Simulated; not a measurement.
Zn₃P₂: pressure against volume

Zn₃P₂, Pn-3m, a = 5.709 Å. The structure is a COD entry; whether it is the stable form wasn't checked. The program: PBE, PAW, 420 eV, Γ-centred 6×6×6 mesh on 10 atoms, Gaussian smearing 0.10 eV; no spin polarisation. Symmetry fixes shape and atoms, so the cell is only scaled; pressure is positive in compression.

```
V (Å³/atom) P (GPa)
     16.378    12.15
     16.936        ?
     17.494     5.03
     18.053     2.30
     18.611     0.01
     19.169    -1.92
     19.728    -3.56
     20.472    -5.34
```

**Question.** Take V0 = 18.611 Å³/atom, count pressures from its P0 = 0.01 GPa, fit the third-order Birch–Murnaghan form to the other rows, and predict the missing pressure.

**Answer.** With the Eulerian strain f = ½[(V0/V)^(2/3) − 1] and y = (P − P0)/[3f(1 + 2f)^(5/2)], the form is the line y = B0 + 1.5 B0 (B0′ − 4) f. Rows (f, y): 0.04447, 73.5; 0.02106, 71.7; 0.01025, 70.8; -0.00975, 69.3; -0.01906, 68.8; -0.03078, 67.9. Means f = 0.002698, y = 70.333; Σ(Δf)² = 0.003888, ΣΔfΔy = 0.2886; the slope is their ratio. y = 70.13 + 74.22 f GPa, so B0 = 70.1 GPa and B0′ = 4 + 2 × (74.22)/(3 × 70.13) = 4.71. At V = 16.936, f = 0.03245, y = 72.54 and P = 8.27 GPa. The run gave 8.28 GPa, so the fit is 0.01 GPa too low, within twice the rms miss on the fitted rows (0.008 GPa).

Wall-clock times with 10 atoms in the input, where recorded: PBE single point (7 runs), 6.2 to 9.3 s each on 2 threads of Arm Neoverse V2; PBE cell relaxation, 36 s on 2 threads of Arm Neoverse V1. Each time covers all that its run computed. The hosts were shared, so the times are rough. The program was a development build.
